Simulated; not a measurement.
**Cd2TeSe: structure and electronic properties**

This session takes Cd2TeSe and sets out to relax cell and atoms, see whether it has a gap, which orbitals make up the states near it and how charge is shared, locate the band edges and the effective masses and measure the bulk modulus from energies at several volumes.

Method: DFT r2SCAN, scalar-relativistic, plane waves, PAW.

### 1 The starting structure

Symmetry: R3m, No. 160, trigonal system. The conventional cell has a = 4.494 Å, b = 4.494 Å, c = 21.996 Å, α = 90.00°, β = 90.00°, γ = 120.00°. Cd (site symmetry 3m) is surrounded by 1 Se at 2.66 Å and 3 Te at 2.80 Å. Cd (site symmetry 3m) has 3 Se at 2.71 Å and 1 Te at 2.84 Å as nearest neighbours. Te (site symmetry 3m) has 4 Cd at 2.80 to 2.84 Å as nearest neighbours. Se (site symmetry 3m) has 4 Cd at 2.66 to 2.71 Å as nearest neighbours.

Coordinates:

```cif
data_structure
_symmetry_space_group_name_H-M 'P 1'
_symmetry_Int_Tables_number 1
_cell_length_a 7.7775
_cell_length_b 7.7775
_cell_length_c 7.7775
_cell_angle_alpha 33.589
_cell_angle_beta 33.589
_cell_angle_gamma 33.589
_cell_volume 128.26
loop_
_atom_site_label
_atom_site_type_symbol
_atom_site_fract_x
_atom_site_fract_y
_atom_site_fract_z
_atom_site_occupancy
Cd1 Cd 0.00504 0.00504 0.00504 1
Cd2 Cd 0.49502 0.49502 0.49502 1
Te1 Te 0.62403 0.62403 0.62403 1
Se1 Se 0.12592 0.12592 0.12592 1
```

Source of the structure: the Materials Project (structure only).

### 2 Quick check of gap, pressure and forces

input.yaml reads:

```yaml
crystal:
  lattice:
    - [2.2472364816, 1.2974425876, 7.3318729608]
    - [-2.2472364816, 1.2974425876, 7.3318729608]
    - [0.0, -2.5948851752, 7.3318729608]
  atoms:
    - { symbol: Cd, position: [0.00503637, 0.00503637, 0.00503637] }
    - { symbol: Cd, position: [0.49501963, 0.49501963, 0.49501963] }
    - { symbol: Te, position: [0.62402927, 0.62402927, 0.62402927] }
    - { symbol: Se, position: [0.12591573, 0.12591573, 0.12591573] }
basis:
  ecutwfc: 500
kpoints:
  mp_grid: { grid: [6, 6, 6] }
hamiltonian:
  xc: r2scan
scf:
  occupations: { method: gaussian, width: 0.1 }
output:
  forces: true
  stress: true
  eigenvalues: true
```

Launch:

```console
$ dft run input.yaml --threads 1 --pin off --max-ram 2560MiB --backend cpu --events-out ev --progress --plain --runs-dir out
```

The log of the run, shortened:

```text
Warning: RAYON_NUM_THREADS=1 ignored (pool sized by the plan → 1); use --threads N
[...]
Pseudopotentials: kind: paw
Pseudopotential: Cd, paw, valence charge 20, recommended cutoff 500 eV (meta_gga), Cd.paw
Pseudopotential: Te, paw, valence charge 16, recommended cutoff 500 eV (meta_gga), Te.paw
Pseudopotential: Se, paw, valence charge 16, recommended cutoff 500 eV (meta_gga), Se.paw
Functional definition: r2SCAN
[...]
Crystal: 4 atoms, lattice volume = 128.264 Å³
Basis set: ecut = 500 eV, 3261 PW (Γ), FFT grids on a1−a3, a2−a3, a3, exchange–correlation on 144×144×240 points (64 copies of the dense FFT grid, shifted against one another)
[...]
SCF converged after 7 iterations
Free energy (F): -29011.893887 eV
[...]
E sigma→0 (E₀):  -29011.893887 eV
Entropy (-TS):   -0.000000 eV (-0.000 meV/atom)
Fermi energy:    7.298725 eV
[...]
--- Forces (eV/Å), atoms counted from 1 ---
  atom   1  Cd     0.00000000     0.00000000     0.02943217
  atom   2  Cd     0.00000000     0.00000000    -0.01388528
  atom   3  Te     0.00000000    -0.00000000    -0.00707470
  atom   4  Se     0.00000000    -0.00000000    -0.00847981
[...]
--- Stress (GPa, compression-positive) ---
       -0.123601       0.000000       0.000000
        0.000000      -0.123601       0.000000
        0.000000       0.000000      -0.132930
  P = ⅓ Tr σ = -0.1267 GPa (-1.267 kbar)
--- Band table (eV; the first three rows and the last of 32) ---
[...]
```

Run time: 36 s. Hardware: 1 thread of an Arm CPU, shared host; peak memory 0.73 GiB.

From the probe: pressure -0.1 GPa, largest force 0.03 eV/Å, gap on this mesh 0.65 eV. By this gap the next run takes a mesh of 9×9×9 and a smearing of 0.02 eV.

### 3 Relaxing cell and atoms

Changes to input.yaml since step 2:

```diff
@@ -13,3 +13,3 @@
 kpoints:
-  mp_grid: { grid: [6, 6, 6] }
+  mp_grid: { grid: [9, 9, 9] }
 hamiltonian:
@@ -17,3 +17,3 @@
 scf:
-  occupations: { method: gaussian, width: 0.1 }
+  occupations: { method: gaussian, width: 0.02 }
 output:
@@ -22 +22,6 @@
   eigenvalues: true
+relax:
+  adjacent_minimum: "off"
+  f_tol: 0.005
+  max_steps: 80
+  cell: { stress_tol: 0.05 }
```

Launch:

```console
$ dft run input.yaml --threads 1 --pin off --max-ram 2560MiB --backend cpu --events-out ev --progress --plain --runs-dir out
```

The log of the run:

```text
Warning: RAYON_NUM_THREADS=1 ignored (pool sized by the plan → 1); use --threads N
basis.fft_grid_basis auto: the FFT boxes are laid along the combinations [[1, 0, -1], [0, 1, -1], [0, 0, 1]] of the cell's own vectors, 4.494, 4.494 and 7.778 Å long. The dense box has 36×36×60 points. Along the cell's own vectors, as sized, it would have 60×60×60, 2.78 times as many. Of the 6 symmetry operations that the crystal satisfies within crystal.symmetry.tolerance (time reversal apart; of a slab, those that keep its plane) the dense box along the cell's own vectors carries 6, and the one as laid loses 4 of those. basis.fft_grid_basis: typed keeps the cell's own vectors: state it where this run's energies or levels are differenced outside the engine with another run's, or held beside a run that keeps those vectors.
Engine: dft, aarch64-unknown-linux-gnu
[... 5 set-up lines as earlier in the session ...]
  parameter k0 = 0.174
  parameter k1 = 0.065
  parameter a1 = 4.9479
  exchange = r2scan_x(k0 = k0, k1 = k1, a1 = a1)
  correlation = r2scan_c
Crystal: 4 atoms, lattice volume = 128.264 Å³
Basis set: ecut = 500 eV, 3261 PW (Γ), FFT grids on a1−a3, a2−a3, a3, exchange–correlation on 144×144×240 points (64 copies of the dense FFT grid, shifted against one another)
Bands: 44, of which v1, the nominal top of the filled ones, is band 36 counted from 1 (35 counted from 0)
Symmetry: 6 space group operations
Space group: R3m (ITA 160), of the structure as read, at distance tolerance 5.0e-5 Å
k-points: 85 of 729 (time reversal used)
Non-local potential: Cd, projectors of the file, l = 0: 3, l = 1: 2, l = 2: 2, l = 3: 1
Non-local potential: Te, projectors of the file, l = 0: 2, l = 1: 2, l = 2: 2, l = 3: 2
Non-local potential: Se, projectors of the file, l = 0: 2, l = 1: 2, l = 2: 3, l = 3: 1
PAW form: soft (Blöchl's): semilocal exchange-correlation on the pseudo side does not see the compensation charge
PAW frozen core: Cd, regenerated for the run's functional (the file was generated under x = pbe(κ = 0.804, μ = 0.2195149727645171), c = pbe(β = 0.06672455060314922))
PAW frozen core: Te, regenerated for the run's functional (the file was generated under x = pbe(κ = 0.804, μ = 0.2195149727645171), c = pbe(β = 0.06672455060314922))
PAW frozen core: Se, regenerated for the run's functional (the file was generated under x = pbe(κ = 0.804, μ = 0.2195149727645171), c = pbe(β = 0.06672455060314922))
PAW one-centre angular grid: Cd, 590 points (default); XC on 160 Gauss nodes
PAW one-centre angular grid: Te, 590 points (default); XC on 160 Gauss nodes
PAW one-centre angular grid: Se, 590 points (default); XC on 160 Gauss nodes
Initial density: superposition of atomic densities (neutral atoms: chi_scale 0, normalization atom), corrected by the library's trained network
Initial wavefunctions: pseudopotential atomic-orbital guess
Functional: x = r2scan, c = r2scan; τ floored in thin density (d = 2e-4 eV/Å³)
SCF iter   1: F=—  HF=-29011.882558 eV  |F-HF|=—  |Δ(HF+E_count)|=         —  Δρ=4.80e-3  dr2=1.86e-2  dr2_τ=2.52e-2  ethr=1.77e-3  ⟨swp⟩=7.7  Hψ=15326  notcnv=0  defer=3
preconditioner: auto → Resta (q_TF=auto, 2.478 Å⁻¹)  ε∞=3.6  [insulator: Δε(μ)=0.621 eV  Ē_g=12.297 eV  σ=0.020 eV  W_gap=1.00  n_scr=28 (ndim 8)  ℏωp=19.7 eV  f_vac=0.204  D(μ)=0.00/eV (n_scr^D=0)  ε∞_Penn≈3.6]
SCF iter   2: F=—  HF=-29011.895371 eV  |F-HF|=—  |Δ(HF+E_count)|=   1.28e-2  Δρ=2.60e-3  dr2=4.23e-3  dr2_τ=8.80e-4  ethr=2.59e-5  ⟨swp⟩=2.9  Hψ=7578  notcnv=0  defer=201
SCF iter   3: F=—  HF=-29011.897439 eV  |F-HF|=—  |Δ(HF+E_count)|=   2.07e-3  Δρ=8.28e-4  dr2=7.46e-4  dr2_τ=5.04e-5  ethr=5.87e-6  ⟨swp⟩=2.0  Hψ=4525  notcnv=0  defer=201
SCF iter   4: F=—  HF=-29011.897733 eV  |F-HF|=—  |Δ(HF+E_count)|=   2.94e-4  Δρ=1.72e-4  dr2=5.54e-5  dr2_τ=2.13e-6  ethr=1.04e-6  ⟨swp⟩=2.0  Hψ=6038  notcnv=0  defer=201
SCF iter   5: F=—  HF=-29011.897726 eV  |F-HF|=—  |Δ(HF+E_count)|=   6.78e-6  Δρ=6.26e-5  dr2=7.58e-6  dr2_τ=1.53e-7  ethr=7.69e-8  ⟨swp⟩=2.0  Hψ=5919  notcnv=0  defer=201
SCF iter   6: F=—  HF=-29011.897729 eV  |F-HF|=—  |Δ(HF+E_count)|=   2.76e-6  Δρ=2.37e-5  dr2=7.63e-7  dr2_τ=2.69e-8  ethr=1.05e-8  ⟨swp⟩=2.0  Hψ=5004  notcnv=0  defer=201
SCF iter   7: F=-29011.897729 eV  HF=-29011.897729 eV  |F-HF|=9.44e-9  |Δ(HF+E_count)|=   1.86e-7  Δρ=7.45e-6  dr2=8.42e-8  dr2_τ=2.73e-9  ethr=1.39e-10  ⟨swp⟩=8.3  Hψ=19678  notcnv=0
SCF 1 converged in 7 iterations: F = -29011.897729 eV  dr2 = 8.42e-8
relax step   1: F+E_penalty+E_count = -29011.89772895 eV  Δ(F+E_penalty+E_count) = +0.000e0 eV  max|allowed force component| = 2.907e-2 eV/Å  Δτ_max = 0.0000 Å  P = -0.133 GPa  Ω = 128.264 Å³  (7 SCF iters, dr2 threshold 1.00e-7 eV, accepted)
Crystal: 4 atoms, lattice volume = 127.657 Å³
Initial density: handed on by an earlier stage of this run
Initial wavefunctions: those handed on with the density
iter 1 solved again at ethr=1.21e-6 eV; its pass at ethr=3.10e-3 eV (dr2=8.71e-4 eV) is discarded
SCF iter   1: F=—  HF=-29011.890244 eV  |F-HF|=—  |Δ(HF+E_count)|=         —  Δρ=6.37e-4  dr2=9.07e-4  dr2_τ=1.32e-2  ethr=1.21e-6  ⟨swp⟩=2.7  Hψ=17250  notcnv=0
preconditioner: auto → Resta (q_TF=auto, 2.480 Å⁻¹)  ε∞=3.6  [insulator: Δε(μ)=0.644 eV  Ē_g=12.279 eV  σ=0.020 eV  W_gap=1.00  n_scr=28 (ndim 8)  ℏωp=19.7 eV  f_vac=0.200  D(μ)=0.00/eV (n_scr^D=0)  ε∞_Penn≈3.6]
SCF iter   2: F=—  HF=-29011.898050 eV  |F-HF|=—  |Δ(HF+E_count)|=   7.81e-3  Δρ=2.69e-4  dr2=1.07e-4  dr2_τ=1.42e-5  ethr=1.21e-6  ⟨swp⟩=2.0  Hψ=7482  notcnv=0
SCF iter   3: F=—  HF=-29011.898059 eV  |F-HF|=—  |Δ(HF+E_count)|=   9.30e-6  Δρ=1.59e-4  dr2=4.41e-5  dr2_τ=2.16e-6  ethr=1.49e-7  ⟨swp⟩=2.3  Hψ=6732  notcnv=0
SCF iter   4: F=—  HF=-29011.898053 eV  |F-HF|=—  |Δ(HF+E_count)|=   6.70e-6  Δρ=3.72e-5  dr2=3.10e-6  dr2_τ=1.52e-7  ethr=6.13e-8  ⟨swp⟩=2.3  Hψ=4970  notcnv=0
SCF iter   5: F=—  HF=-29011.898052 eV  |F-HF|=—  |Δ(HF+E_count)|=   3.48e-7  Δρ=1.42e-5  dr2=3.04e-7  dr2_τ=1.60e-8  ethr=4.30e-9  ⟨swp⟩=2.0  Hψ=6120  notcnv=0
SCF iter   6: F=-29011.898052 eV  HF=-29011.898052 eV  |F-HF|=4.43e-9  |Δ(HF+E_count)|=   1.42e-7  Δρ=5.55e-6  dr2=3.72e-8  dr2_τ=1.91e-9  ethr=7.33e-11  ⟨swp⟩=6.3  Hψ=14139  notcnv=0
SCF 2 converged in 6 iterations: F = -29011.898052 eV  dr2 = 3.72e-8
relax step   2: F+E_penalty+E_count = -29011.89805230 eV  Δ(F+E_penalty+E_count) = -3.234e-4 eV  max|allowed force component| = 1.429e-2 eV/Å  Δτ_max = 0.0076 Å  P = +0.068 GPa  Ω = 127.657 Å³  energy of the carried Pulay correction = +1.397e-4 eV  (6 SCF iters, dr2 threshold 5.28e-8 eV, accepted)
Crystal: 4 atoms, lattice volume = 127.854 Å³
iter 1 solved again at ethr=2.42e-7 eV; its pass at ethr=3.10e-3 eV (dr2=1.75e-4 eV) is discarded
SCF iter   1: F=—  HF=-29011.896842 eV  |F-HF|=—  |Δ(HF+E_count)|=         —  Δρ=2.88e-4  dr2=1.85e-4  dr2_τ=2.36e-3  ethr=2.42e-7  ⟨swp⟩=2.0  Hψ=16889  notcnv=0
preconditioner: auto → Resta (q_TF=auto, 2.479 Å⁻¹)  ε∞=3.6  [insulator: Δε(μ)=0.645 eV  Ē_g=12.268 eV  σ=0.020 eV  W_gap=1.00  n_scr=28 (ndim 8)  ℏωp=19.7 eV  f_vac=0.201  D(μ)=0.00/eV (n_scr^D=0)  ε∞_Penn≈3.6]
SCF iter   2: F=—  HF=-29011.898125 eV  |F-HF|=—  |Δ(HF+E_count)|=   1.28e-3  Δρ=1.22e-4  dr2=1.87e-5  dr2_τ=2.60e-6  ethr=2.42e-7  ⟨swp⟩=2.0  Hψ=7210  notcnv=0
SCF iter   3: F=—  HF=-29011.898120 eV  |F-HF|=—  |Δ(HF+E_count)|=   4.70e-6  Δρ=6.93e-5  dr2=7.27e-6  dr2_τ=4.02e-7  ethr=2.60e-8  ⟨swp⟩=2.6  Hψ=6178  notcnv=0
SCF iter   4: F=—  HF=-29011.898096 eV  |F-HF|=—  |Δ(HF+E_count)|=   2.43e-5  Δρ=1.67e-5  dr2=5.74e-7  dr2_τ=2.81e-8  ethr=1.01e-8  ⟨swp⟩=2.9  Hψ=6705  notcnv=0
SCF iter   5: F=—  HF=-29011.898096 eV  |F-HF|=—  |Δ(HF+E_count)|=   6.34e-8  Δρ=5.93e-6  dr2=6.24e-8  dr2_τ=1.88e-9  ethr=7.97e-10  ⟨swp⟩=2.0  Hψ=6109  notcnv=0
SCF iter   6: F=-29011.898096 eV  HF=-29011.898096 eV  |F-HF|=1.01e-9  |Δ(HF+E_count)|=   1.88e-8  Δρ=1.99e-6  dr2=5.25e-9  dr2_τ=2.45e-10  ethr=1.78e-11  ⟨swp⟩=5.1  Hψ=12591  notcnv=0
SCF 3 converged in 6 iterations: F = -29011.898096 eV  dr2 = 5.25e-9
relax step   3: F+E_penalty+E_count = -29011.89809606 eV  Δ(F+E_penalty+E_count) = -4.376e-5 eV  max|allowed force component| = 3.640e-3 eV/Å  Δτ_max = 0.0029 Å  P = +0.005 GPa  Ω = 127.854 Å³  energy of the carried Pulay correction = +9.437e-5 eV  (6 SCF iters, dr2 threshold 1.28e-8 eV, accepted)
Initial wavefunctions: pseudopotential atomic-orbital guess (no wavefunctions were taken with the density)
iter 1 solved again at ethr=1.76e-7 eV; its pass at ethr=3.10e-3 eV (dr2=1.27e-4 eV) is discarded
SCF iter   1: F=—  HF=-29011.898013 eV  |F-HF|=—  |Δ(HF+E_count)|=         —  Δρ=5.88e-6  dr2=1.12e-8  dr2_τ=5.75e-8  ethr=1.76e-7  ⟨swp⟩=4.0  Hψ=25265  notcnv=0
eigensolver tolerance schedule: the retry pair's looser diagonalisation over-reported the residual by 11265.45 of it (diagonalisation noise at 1.78 of the residual, at the tolerance the schedule requests for it); recorded, not acted on — ethr = c·dr2/N_el stays at c = 1.0e-1
preconditioner: auto → Resta (q_TF=auto, 2.479 Å⁻¹)  ε∞=3.6  [insulator: Δε(μ)=0.647 eV  Ē_g=12.269 eV  σ=0.020 eV  W_gap=1.00  n_scr=28 (ndim 8)  ℏωp=19.7 eV  f_vac=0.201  D(μ)=0.00/eV (n_scr^D=0)  ε∞_Penn≈3.6]
SCF iter   2: F=—  HF=-29011.897996 eV  |F-HF|=—  |Δ(HF+E_count)|=   1.65e-5  Δρ=2.88e-6  dr2=2.87e-9  dr2_τ=1.21e-9  ethr=1.56e-11  ⟨swp⟩=3.9  Hψ=8557  notcnv=0
SCF iter   3: F=—  HF=-29011.897996 eV  |F-HF|=—  |Δ(HF+E_count)|=   3.90e-9  Δρ=9.28e-7  dr2=6.14e-10  dr2_τ=1.72e-10  ethr=3.99e-12  ⟨swp⟩=2.0  Hψ=4849  notcnv=0
SCF iter   4: F=—  HF=-29011.897996 eV  |F-HF|=—  |Δ(HF+E_count)|=  6.22e-10  Δρ=1.95e-7  dr2=7.42e-11  dr2_τ=2.18e-12  ethr=1.00e-12  ⟨swp⟩=2.3  Hψ=6115  notcnv=0
SCF iter   5: F=-29011.897996 eV  HF=-29011.897996 eV  |F-HF|=1.46e-11  |Δ(HF+E_count)|=  3.64e-11  Δρ=7.70e-8  dr2=8.33e-12  dr2_τ=5.96e-13  ethr=1.00e-12  ⟨swp⟩=4.0  Hψ=11763  notcnv=0
SCF 4 converged in 5 iterations: F = -29011.897996 eV  dr2 = 8.33e-12
relax step   4: F+E_penalty+E_count = -29011.89799612 eV  Δ(F+E_penalty+E_count) = +9.994e-5 eV  max|allowed force component| = 3.664e-3 eV/Å  Δτ_max = 0.0000 Å  P = +0.005 GPa  Ω = 127.854 Å³  stress off target by 5.96e-3 GPa  SCF on the basis re-selected at this cell (its energy is not comparable with the rows above)  (5 SCF iters)
basis re-selected at this cell: Δ(F+E_penalty+E_count) = +9.994e-5 eV, ΔP = -0.001 GPa vs the last step (what re-selecting the basis moved, of the pressure what is left beyond the Pulay correction that the steps carried, after the strain that the cell walked since its last selection, with what the two solves' SCF thresholds leave and, on support functions, any second-order correction that the steps lacked; it is no measure of the basis error at this ecutwfc). This SCF's stress stands 5.96e-3 GPa from its target on what of the cell is left free (relax.cell.stress_tol is 5.00e-2 GPa) and its largest allowed force component is 3.66e-3 eV/Å (relax.f_tol is 5.00e-3 eV/Å): within both
SCF converged after 5 iterations
Free energy (F): -29011.897996 eV
Harris-Foulkes:  -29011.897996 eV  (|F-HF|=1.46e-11)
Internal energy: -29011.897996 eV  (E = F + TS)
E sigma→0 (E₀):  -29011.897996 eV
Fermi energy:    7.341933 eV
--- Per-component energies (eV) ---
  E_band       = -1780.196122
  E_kinetic    = 1309.222111
  E_local      = -11983.356165  (includes V_loc(G=0)·N_el)
  E_nonlocal   = -836.170843
  E_hartree    = 5850.268416
  E_xc         = -549.679670
  E_vxc        = -708.695649  (∫ρ·V_xc dr)
  E_paw        = -14824.554471  (= ΣΔE_a)
  E_vpaw       = -1308.481041  (= ΣTr[D̂ρ^β])
  E_aug_tail   = -0.000234  (compensation charges beyond the density's cutoff)
  E_vtau       = 46.748833  (kinetic-family band-sum trace: ∫τ·v_τ [+ j·A + Jᵃ·Aᵃ] dr)
  E_ewald      = -7975.017683
  E_core_change = -2.609456  (= ΣΔE_core)
  E_smearing   = -0.000000  (= −TS)
  E_closure    = 0.000000  (closes the sum)
  Σ components = -29011.897996   (vs F -29011.897996, Δ=0.00e0)
--- Forces (eV/Å), atoms counted from 1 ---
  atom   1  Cd     0.00000000    -0.00000000     0.00217874
  atom   2  Cd     0.00000000    -0.00000000     0.00098909
  atom   3  Te    -0.00000000     0.00000000    -0.00366450
  atom   4  Se    -0.00000000     0.00000000     0.00049523
  max |Σ_I F_I| component: 1.44e-6 eV/Å
--- Stress (GPa, compression-positive) ---
        0.005959       0.000000      -0.000000
        0.000000       0.005959      -0.000000
       -0.000000      -0.000000       0.002288
  P = ⅓ Tr σ = 0.0047 GPa (0.047 kbar)
--- Band table (eV; the first three rows and the last of 85) ---
  k-point 0: bands = ["-97.9232", "-97.7843", "-58.0927", "-58.0752", "-58.0752", "-57.9435", "-57.9435", "-57.9275", "-40.8020", "-40.8020", "-40.7904", "-40.7900", "-40.7900", "-29.6430", "-29.6352", "-29.6352", "-29.6185", "-29.6185", "-6.0474", "-4.2016", "-1.5644", "-1.5644", "-1.5338", "-1.4162", "-1.4162", "-1.2795", "-1.2795", "-1.1604", "-1.1604", "-0.9178", "2.5084", "5.8515", "5.8515", "6.7183", "7.0182", "7.0182", "7.6652", "9.5854", "12.5254", "12.5254", "12.5526", "13.0340", "13.0340", "14.3665"]
  k-point 1: bands = ["-97.9232", "-97.7843", "-58.0927", "-58.0752", "-58.0752", "-57.9435", "-57.9435", "-57.9275", "-40.8020", "-40.8020", "-40.7904", "-40.7900", "-40.7900", "-29.6429", "-29.6352", "-29.6352", "-29.6185", "-29.6184", "-6.0231", "-4.1692", "-1.5506", "-1.5421", "-1.5227", "-1.4041", "-1.4026", "-1.2823", "-1.2795", "-1.1681", "-1.1607", "-0.8950", "2.5888", "5.3285", "5.7535", "6.2045", "6.6119", "6.8536", "8.3967", "10.1310", "12.2025", "12.5939", "12.7745", "12.7936", "13.3116", "14.5111"]
  k-point 2: bands = ["-97.9232", "-97.7843", "-58.0927", "-58.0753", "-58.0752", "-57.9436", "-57.9435", "-57.9275", "-40.8020", "-40.8020", "-40.7904", "-40.7900", "-40.7900", "-29.6428", "-29.6353", "-29.6352", "-29.6185", "-29.6182", "-5.9616", "-4.0868", "-1.5157", "-1.5107", "-1.4652", "-1.3744", "-1.3628", "-1.2802", "-1.2791", "-1.1811", "-1.1595", "-0.8340", "2.7796", "4.4813", "5.0654", "5.5229", "6.2696", "6.4816", "9.3485", "10.7290", "11.7643", "12.3732", "13.3239", "13.3353", "14.0278", "14.2963"]
  k-point 84: bands = ["-97.9232", "-97.7843", "-58.0927", "-58.0752", "-58.0752", "-57.9435", "-57.9435", "-57.9275", "-40.8020", "-40.8020", "-40.7904", "-40.7900", "-40.7900", "-29.6429", "-29.6352", "-29.6352", "-29.6185", "-29.6184", "-6.0087", "-4.1809", "-1.5386", "-1.5380", "-1.4176", "-1.4021", "-1.3524", "-1.2929", "-1.2913", "-1.2440", "-1.1630", "-1.1565", "4.0008", "4.2165", "5.6126", "5.8180", "6.3844", "6.7514", "9.2926", "10.3542", "11.8449", "12.4674", "13.0620", "13.0988", "13.5261", "13.5470"]
--- Relaxed structure (3 steps of the walk, 3 accepted, 1 SCFs on fresh bases) ---
  F+E_penalty+E_count = -29011.89799612 eV   max|allowed force component| = 3.664e-3 eV/Å   (the final SCF, on the basis selected at the relaxed cell)
  cell:  # Å, volume = 127.8535 Å³
    - [2.243962449553609, 1.2955523243011886, 7.329778776730873]
    - [-2.243962449553609, 1.2955523243011886, 7.329778776730873]
    - [-1.3197338649837947e-33, -2.591104648602377, 7.329778776730873]
  atoms:
    - { symbol: Cd, position: [0.0052547207349165435, 0.0052547207349165435, 0.0052547207349165435] }
    - { symbol: Cd, position: [0.4949069647730646, 0.4949069647730646, 0.4949069647730646] }
    - { symbol: Te, position: [0.6239354405724075, 0.6239354405724075, 0.6239354405724075] }
    - { symbol: Se, position: [0.12590387391961147, 0.12590387391961147, 0.12590387391961147] }
```

Wall time 6.2 min (1 thread of an Arm CPU, shared host); peak memory 0.92 GiB.

Step by step:

| step | E - E(step 1) (eV/cell) | largest force component (eV/Å) | pressure (GPa) | volume (Å³) |
| --- | --- | --- | --- | --- |
| 1 | 0.0000 | 0.0291 | -0.13 | 128.26 |
| 2 | -0.0003 | 0.0143 | 0.07 | 127.66 |
| 3 | -0.0004 | 0.0036 | 0.01 | 127.85 |
| 4 | -0.0003 | 0.0037 | 0.00 | 127.85 |

Step 1 is the start. Step 4 repeats the geometry before it on a plane-wave basis chosen anew for that cell, so its energy need not be comparable with the rows above.

Lengths and angles in the start's conventional setting:

|  | before | after | change |
| --- | --- | --- | --- |
| a (Å) | 4.494 | 4.488 | -0.1 % |
| b (Å) | 4.494 | 4.488 | -0.1 % |
| c (Å) | 21.996 | 21.989 | 0.0 % |
| volume (Å³/atom) | 32.07 | 31.96 | -0.3 % |
| shortest distance (Å) | 2.659 | 2.653 | -0.2 % |
| space group (0.01 Å) | R3m | R3m | same |

Forces and stress were held to the start's 6 operations: a distortion of lower symmetry was not tested.

### 4 The same system, input altered

input.yaml reads:

```yaml
crystal:
  lattice:
    - [1.18745332, 0.68557649, 3.87875034]
    - [-1.18745332, 0.68557649, 3.87875034]
    - [0.0, -1.37115298, 3.87875034]
  atoms:
    - { symbol: Cd, position: [0.0052547207, 0.0052547207, 0.0052547207] }
    - { symbol: Cd, position: [0.4949069648, 0.4949069648, 0.4949069648] }
    - { symbol: Te, position: [0.6239354406, 0.6239354406, 0.6239354406] }
    - { symbol: Se, position: [0.1259038739, 0.1259038739, 0.1259038739] }
basis:
  ecutwfc: 500
kpoints:
  mp_grid: { grid: [9, 9, 9] }
hamiltonian:
  xc: r2scan
scf:
  occupations: { method: gaussian, width: 0.02 }
  max_iter: 50
output:
  forces: true
  eigenvalues: true
  stress: true
```

Launch:

```console
$ dft run input.yaml --threads 1 --pin off --max-ram 2560MiB --backend cpu --events-out ev --progress --plain --runs-dir out
```

The log of the run, shortened:

```text
Warning: RAYON_NUM_THREADS=1 ignored (pool sized by the plan → 1); use --threads N
[...]
[... 5 set-up lines as earlier in the session ...]
[...]
Crystal: 4 atoms, lattice volume = 18.946 Å³
[...]
--- Forces (eV/Å), atoms counted from 1 ---
  atom   1  Cd     0.00000000     0.00000000    17.03636262
  atom   2  Cd     0.00000000    -0.00000000   -15.45403931
  atom   3  Te    -0.00000000    -0.00000000   -36.17052625
  atom   4  Se    -0.00000000     0.00000000    34.58825022
[...]
--- Stress (GPa, compression-positive) ---
     5875.846141       0.000000       0.000000
        0.000000    5875.846141       0.000000
        0.000000       0.000000    5988.448664
  P = ⅓ Tr σ = 5913.3803 GPa (59133.803 kbar)
--- Band table (eV; the first three rows and the last of 85) ---
[...]
```

Run time: 42 s. Hardware: 1 thread of an Arm CPU, shared host; peak memory 0.39 GiB.

[end of part 1 of 3]
